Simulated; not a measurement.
The system is CuF2.

```
Cu F
1.0
     3.32000    0.00000    0.00000
     0.00000    4.54000    0.00000
    -2.78687    0.00000    4.55893
Cu F
2 4
Direct
  0.00000 0.50000 0.50000
  0.00000 0.00000 0.00000
  0.25600 0.20000 0.80000
  0.74400 0.70000 0.70000
  0.74400 0.80000 0.20000
  0.25600 0.30000 0.30000
```

```yaml
Program: an electronic-structure code
Task: relaxation of cell and atoms
Functional: PBEsol
Potentials_or_basis: built-in PAW
Cutoff: "420 eV (not typed: the program's choice for these potentials)"
k_mesh: 9 × 6 × 6
Occupations: fermi-dirac, width 0.05 eV
Spin: no spin polarisation
```

At the start: volume 11.45 Å³/atom.

Task: Where does the relaxation end?

Result: It ends after 11 steps and the volume is 11.37 Å³/atom (-0.7 %); space group P2_1/c (No. 14, to 0.05 Å).

The path:
```tsv
step	energy change (eV)	largest force (eV/Å)	volume (Å³)
1	0.0000	0.2253	68.72
2	-0.0132	0.1632	68.65
3	-0.0255	0.0333	68.25
4	-0.0243	0.0086	68.53
5	-0.0253	0.0030	68.35
6	-0.0253	0.0037	68.35
7	-0.0256	0.0035	68.35
8	-0.0261	0.0036	68.25
9	-0.0258	0.0037	68.25
10	-0.0259	0.0006	68.24
11	-0.0258	0.0006	68.24
```

Final structure:
```
CELL_PARAMETERS angstrom
3.22000 0.00000 -0.01429
0.00000 4.61546 0.00000
-2.72255 0.00000 4.60385
ATOMIC_POSITIONS crystal
Cu 0.00000 0.50000 0.50000
Cu 0.00000 0.00000 0.00000
F 0.24763 0.20732 0.79310
F 0.75237 0.70732 0.70690
F 0.75237 0.79268 0.20690
F 0.24763 0.29268 0.29310
```

Caveat: the plane-wave basis is chosen anew once the cell has moved, so the energies of steps on either side of that aren't comparable; the pressure holds a Pulay correction of +0.8 GPa for the finite cutoff; the run has no spin polarisation; the PAW data sets come from PBE, with cores solved anew for the run's functional, which leaves a small shift of forces and pressure.

Cost: the PBEsol cell relaxation behind this (6 atoms in its input) took 1.8 min on 2 threads of AMD EPYC 7R43 (Zen 3), with a peak memory of 0.58 GiB. The command was `dft run input.yaml --threads 2 --pin off --max-ram 5632MiB --backend cpu --events-out ev --progress --plain --runs-dir out`. The host was shared with other jobs. The program was a development build.
